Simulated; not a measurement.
# A series in volume scale on MgO

Free energy against uniform scaling of the volume at fixed shape and fractions; periodic cell, basis, potentials, k mesh and filling as listed. The results are calculated, by an electronic-structure code.

The cell before it is scaled or strained (space group P6_3/mmc, No. 194):
```
MgO
1.0
      3.4864     0.0000     0.0000
     -1.7432     3.0193     0.0000
      0.0000     0.0000     4.1780
Mg O
2 2
Direct
  0.66667 0.33333 0.75000
  0.33333 0.66667 0.25000
  0.66667 0.33333 0.25000
  0.33333 0.66667 0.75000
```

Settings of every row: functional PBEsol; dispersion none; potentials PAW; wave cutoff 500 eV; density cutoff 2000 eV; k mesh 6x6x6; k shift 0x0x0; occupations fixed; smearing width 0 eV; spin none; SCF threshold exponent -10.

Limits: the cell comes from a prototype or a list of computed structures and needn't be the stable phase.

| row | volume scale | V (Å³/atom) | energy above lowest point (meV/atom) | pressure (GPa) |
| --- | --- | --- | --- | --- |
| 1 | 0.9 | 9.895 | 62.9 | 18.68 |
| 2 | 0.925 | 10.17 | 35.4 | 13.42 |
| 3 | 0.95 | 10.445 | 16.5 | 8.79 |
| 4 | 0.975 | 10.72 | ? | ? |
| 5 | 1 | 10.995 | 0 | 1.12 |
| 6 | 1.025 | 11.27 | 0.8 | -2.04 |
| 7 | 1.05 | 11.545 | 6.8 | -4.83 |
| 8 | 1.075 | 11.82 | 17.2 | -7.3 |
| 9 | 1.1 | 12.094 | 31.7 | -9.48 |

Question: what energy above lowest point and pressure should row 4 give?

Worked fit of energy above lowest point. Take u = (V_r/V)^(2/3) − 1 with V_r = 11.133 Å³ an atom, which is twice the finite (Eulerian) strain; such expansions in the strain, on which the Birch-Murnaghan equation of state is built, carry the rest volume and the bulk modulus. The shown rows have u = 0.08176, 0.06217, 0.04344, 0.00835, -0.00812, -0.02393, -0.03913, -0.0537. Least squares give energy above lowest point = −0.28 − 52.9 × u + 10096 × u² meV/atom; a straight line predicts inner rows, each left out in turn, worse (root mean square 15 against 0.049 meV/atom). The rows lie off it by 0.0, -0.1, 0.0, 0.0, 0.0, 0.0, 0.0, 0.0. Its lowest point lies at u = 0.0026, or V = 11.09 Å³ an atom, and the curvature there gives the bulk modulus at fixed shape and fractions, B = (4/9)(1 + u)² E″(u)/V = 130 GPa. Letting shape and atoms relax would as a rule lower it, by much in layered, chain or molecular crystals. The withheld row has u = 0.02552, so the fit gives −0.28 − 52.9 × (0.02552) + 10096 × (0.02552)² = 4.9 meV/atom.

The calculation gave 4.9 meV/atom. The fit meets it to the printed digit.

Worked fit of pressure. Take u = (V_r/V)^(2/3) − 1 with V_r = 11.133 Å³ an atom, which is twice the finite (Eulerian) strain; such expansions in the strain, on which the Birch-Murnaghan equation of state is built, carry the rest volume and the bulk modulus. The shown rows have u = 0.08176, 0.06217, 0.04344, 0.00835, -0.00812, -0.02393, -0.03913, -0.0537. Least squares give pressure = −0.512 + 192.08 × u + 489.4 × u² + 399 × u³ GPa; a parabola predicts inner rows, each left out in turn, worse (root mean square 0.031 against 0.0054 GPa). The rows lie off it by 0.00, 0.00, 0.00, -0.01, 0.00, 0.00, 0.00, 0.00. The pressure vanishes at u = 0.0026, or V = 11.09 Å³ an atom, and there the bulk modulus at fixed shape and fractions is B = −V dP/dV = (2/3)(1 + u) dP/du = 130 GPa. Letting shape and atoms relax would as a rule lower it, by much in layered, chain or molecular crystals. The withheld row has u = 0.02552, so the fit gives −0.512 + 192.08 × (0.02552) + 489.4 × (0.02552)² + 399 × (0.02552)³ = 4.72 GPa.

The calculation gave 4.71 GPa. The fit lies 0.01 GPa (0.036 % of the column's range) above it, one unit of the last digit.

Cost: 9 timed runs behind this (inputs of 4 atoms) took 0.59 to 0.68 s of wall time each (median 0.66 s), on one thread of Intel Xeon 6975P-C (Granite Rapids). The hosts were shared, and the program was a development build.
